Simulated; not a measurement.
MnRh:

```
Rh Mn
1.0
     2.77893    0.00000    0.00000
     0.00000    2.77893    0.00000
     0.00000    0.00000    3.56000
Rh Mn
1 1
Direct
  0.50000 0.50000 0.50000
  0.00000 0.00000 0.00000
```

* Program: an electronic-structure code
* Task: relaxation of cell and atoms
* Functional: revPBE
* Dispersion: D4
* Potentials or basis: built-in PAW
* Cutoff: 420 eV (not typed: the program's choice for these potentials)
* k mesh: 10 × 10 × 8
* Occupations: fermi-dirac, width 0.05 eV
* Spin: collinear spin, ferromagnetic start
* Starting moments: [0.6, 4.0] μB

At the start: volume 13.75 Å³/atom.

Where does the relaxation end?

It ends after 10 steps and the volume is 13.47 Å³/atom (-2.0 %); space group Pm-3m (No. 221, to 0.05 Å); moment 4.10 μB per cell.

Step by step:
```csv
step,energy change (eV),largest force (eV/Å),volume (Å³)
1,0.0000,0.0000,27.49
2,-0.0481,0.0000,26.42
3,-0.1091,0.0000,26.27
4,-0.1861,0.0000,26.40
5,-0.2031,0.0000,27.28
6,-0.2067,0.0000,26.93
7,-0.2067,0.0000,26.92
8,-0.2084,0.0000,26.92
9,-0.2084,0.0000,26.95
10,-0.2085,0.0000,26.95
```

Final structure:
```
CELL_PARAMETERS angstrom
3.00140 0.00000 0.00000
0.00000 3.00140 0.00000
0.00000 0.00000 2.99139
ATOMIC_POSITIONS crystal
Rh 0.50000 0.50000 0.50000
Mn 0.00000 0.00000 0.00000
```

Caveat: the plane-wave basis is chosen anew once the cell has moved, so the energies of steps on either side of that aren't comparable; pairwise dispersion overbinds metals, which lowers pressure and volume; the PAW data sets come from PBE, with cores solved anew for the run's functional, which leaves a small shift of forces and pressure.

The revPBE+D4 cell relaxation behind this (2 atoms in its input) took 60 s of wall time on 2 threads of Arm Neoverse V2, with a peak memory of 0.41 GiB. Command: `dft run input.yaml --threads 2 --pin off --max-ram 5632MiB --backend cpu --events-out ev --progress --plain --runs-dir out`. The host was shared, and the program was a development build.
